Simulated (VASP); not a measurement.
This VASP 6.6.1 run on MoP needs a look.

The input INCAR:

```
PREC = Accurate
ENCUT = 520
EDIFF = 1E-6
ISMEAR = -5
SIGMA = 0.05
LREAL = F
LASPH = T
NELM = 98
ALGO = Normal
ISIF = 2
LWAVE = F
LCHARG = F
GGA = PE
```

KPOINTS

```
Automatic mesh
0
Gamma
  1 1 1
```

Contents of POSCAR:

```
MoP
1.0
    3.2230000000     -0.0644600000      0.0000000000
   -1.6673239975      2.8234298764      0.0000000000
    0.0000000000      0.0000000000      3.1910000000
Mo P
1 1
Direct
    0.0000000000      0.0000000000      0.0000000000
    0.3333333333      0.6666666667      0.5000000000
```

Potentials or basis: VASP PAW PBE potentials, release 64 (Mo_sv, P).

Command:

```sh
$ cat potpaw_PBE.64/Mo_sv/POTCAR potpaw_PBE.64/P/POTCAR > POTCAR
$ mpirun -np 1 vasp_std > vasp.out
```

OUTCAR:

```text
PREC = Accurate
   ENCUT = 520
   EDIFF = 1E-6
   ISMEAR = -5
   LREAL = F
   LASPH = T
   NELM = 98
   ISIF = 2
   GGA = PE

[... 94 lines left out ...]
|     EEEEEEE  RRRRRR   RRRRRR   OOOOOOO  RRRRRR      ###     ###     ###     |
|     E        R     R  R     R  O     O  R     R     ###     ###     ###     |
|     E        R     R  R     R  O     O  R     R     ###     ###     ###     |
|     EEEEE    RRRRRR   RRRRRR   O     O  RRRRRR       #       #       #      |
|     E        R   R    R   R    O     O  R   R                               |
|     E        R    R   R    R   O     O  R    R      ###     ###     ###     |
|     EEEEEEE  R     R  R     R  OOOOOOO  R     R     ###     ###     ###     |
|                                                                             |
|     IBZKPT: tetrahedron method fails for NKPT<4. NKPT = 1                   |
|                                                                             |
|       ---->  I REFUSE TO CONTINUE WITH THIS SICK JOB ... BYE!!! <----       |
|                                                                             |
 -----------------------------------------------------------------------------
```

On the terminal:

```text
POSCAR found type information on POSCAR MoP
 POSCAR found :  2 types and       2 ions
[... 17 lines left out ...]

1
```

**Question.** What happened, and what is wrong with the input?

**Answer.** The program refused the input. The input holds a flaw that was put in on purpose: tetrahedra on too few k points (ISMEAR = -5; k = 1 × 1 × 1).

Cost: the PBE single point behind this (2 atoms in its input) lasted 0.6 s of wall time on one MPI rank of Intel Xeon 6975P-C (Granite Rapids). The host was shared with other jobs.
